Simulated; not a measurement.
A sound run on CoPd (R-3m), total moment held at 1.51 μB (DFT, PBEsol, PAW with the program's default frozen-core files, scalar-relativistic):

```yaml
crystal:
  lattice:
    - [1.3459330638, 0.7770748167, 4.2939193827]
    - [-1.3459330638, 0.7770748167, 4.2939193827]
    - [0.0, -1.5541496334, 4.2939193827]
  atoms:
    - { symbol: Co, position: [0.0, 0.0, 0.0], spin: 1.35 }
    - { symbol: Pd, position: [0.5, 0.5, 0.5], spin: 0.16 }
magnetization:
  spin_polarized: true
  initial_magnetization: 1.51
  spin_locking: { lock_magnetization: hard }
kpoints:
  mp_grid: { grid: [14, 14, 14] }
scf:
  occupations: { method: fermi_dirac, width: 0.1 }
  lower_state_search: "off"
hamiltonian:
  xc: pbesol
  pseudopotentials: { kind: paw }
output:
  forces: true
  stress: true
  eigenvalues: true
```

It converged in 13 iterations. Site moments (μB): Co1 1.60, Pd2 0.01. Cell moment 1.51 μB. Pressure -11.59 GPa.

The input is then changed, output keys apart:

```diff
-  lower_state_search: "off"
+  lower_state_search: light
+  mixing: { preconditioner: local_kerker }
```

Question: What happens?

Answer: The calculation finished and met its thresholds. Free energy -11999.2786 eV against -11999.2786 eV, cell moment 1.51 μB, pressure -11.59 GPa. The change did no harm here: the energy is that of the sound run to 1 meV per atom.
```
Warning: output.stress: scf.convergence.dr2_threshold = 1e-7 eV (the SCF's general default) is looser than the 2e-10 eV advised for a printed stress (1e-10 eV for each atom of the cell: 2). What an SCF threshold leaves in a stress goes as its square root, and in the free energy as the threshold itself, and one threshold admits the most on a small cell: of the crystals measured, under no hybrid fun …
basis.fft_grid_basis auto: the FFT boxes are laid along the combinations [[1, 0, -1], [0, 1, -1], [0, 0, 1]] of the cell's own vectors, 2.692, 2.692 and 4.567 Å long. The dense box has 18×18×32 points. Along the cell's own vectors, as sized, it would have 32×32×32, 3.16 times as many. Of the 12 symmetry operations that the crystal satisfies within crystal.symmetry.tolerance (time reversal apart; o …
Engine: dft
Pseudopotentials: kind: paw
Pseudopotential: Co, paw, valence charge 17, recommended cutoff 420 eV (normal), Co.paw
Pseudopotential: Pd, paw, valence charge 18, recommended cutoff 420 eV (normal), Pd.paw
Functional definition: PBEsol
  exchange = pbesol_x
  correlation = pbesol_c
Crystal: 2 atoms, lattice volume = 26.946 Å³
Basis set: ecut = 420 eV, 537 PW (Γ), FFT grids on a1−a3, a2−a3, a3, exchange–correlation on 36×36×64 points (8 copies of the dense FFT grid, shifted against one another)
Bands: 23, of which v1, the nominal top of the filled ones, is band 18 counted from 1 (17 counted from 0)
Symmetry: 12 space group operations
Space group: R-3m (ITA 166), of the structure as read, at distance tolerance 3.0e-5 Å
Magnetic group: BNS 166.97 (UNI 1327), of the structure as read, at distance tolerance 3.0e-5 Å
[...]
--- Forces (eV/Å), atoms counted from 1 ---
  atom   1  Co     0.00000000     0.00000000     0.00000000
  atom   2  Pd    -0.00000000     0.00000000    -0.00000000
  max |Σ_I F_I| component: 3.37e-29 eV/Å
--- Stress (GPa, compression-positive) ---
      -12.119438       0.000000       0.000000
        0.000000     -12.119438      -0.000000
        0.000000      -0.000000     -10.545202
  P = ⅓ Tr σ = -11.5947 GPa (-115.947 kbar)
--- Band table (eV; the first three rows and the last of 576) ---
  k-point 0 ↑: bands = ["-77.1765", "-66.3516", "-40.6390", "-40.4929", "-40.4929", "-32.1485", "-31.8425", "-31.8425", "10.2588", "12.7778", "14.9620", "14.9620", "15.7006", "15.7006", "15.7923", "16.8156", "16.8156", "17.6924", "17.6924", "18.6237", "24.6999", "35.2444", "37.3571"]
  k-point 1 ↑: bands = ["-77.1759", "-66.3492", "-40.6382", "-40.4981", "-40.4942", "-32.1461", "-31.8626", "-31.8474", "10.4272", "12.8967", "14.8831", "15.0668", "15.6005", "15.7368", "15.8307", "16.7661", "16.8357", "17.0627", "17.6564", "19.4233", "24.7529", "35.2734", "36.9965"]
  k-point 2 ↑: bands = ["-77.1742", "-66.3424", "-40.6362", "-40.5124", "-40.4978", "-32.1393", "-31.9185", "-31.8610", "10.9131", "13.2184", "14.6926", "15.2860", "15.3561", "15.8438", "15.9263", "16.3804", "16.6480", "16.9032", "17.5567", "20.6183", "24.9575", "33.9537", "36.1839"]
  k-point 287 ↓: bands = ["-75.2882", "-66.3204", "-38.7948", "-38.6424", "-38.6424", "-32.0473", "-31.8491", "-31.8491", "11.9443", "12.4972", "14.7865", "15.1376", "15.1376", "16.8327", "16.8327", "17.0755", "17.7266", "17.7266", "18.5541", "18.5541", "31.7155", "33.6709", "35.8293"]
```

Timing: of two timed runs behind this (inputs of 2 atoms), the shorter needed 16 s of wall time and the longer 20 s, on one thread of Intel Xeon 6975P-C (Granite Rapids). Launch command: `dft run input.yaml --threads 1 --pin off --max-ram 3072MiB --backend cpu --events-out ev --progress --plain --runs-dir out`. The hosts were shared, and the program was a development build.
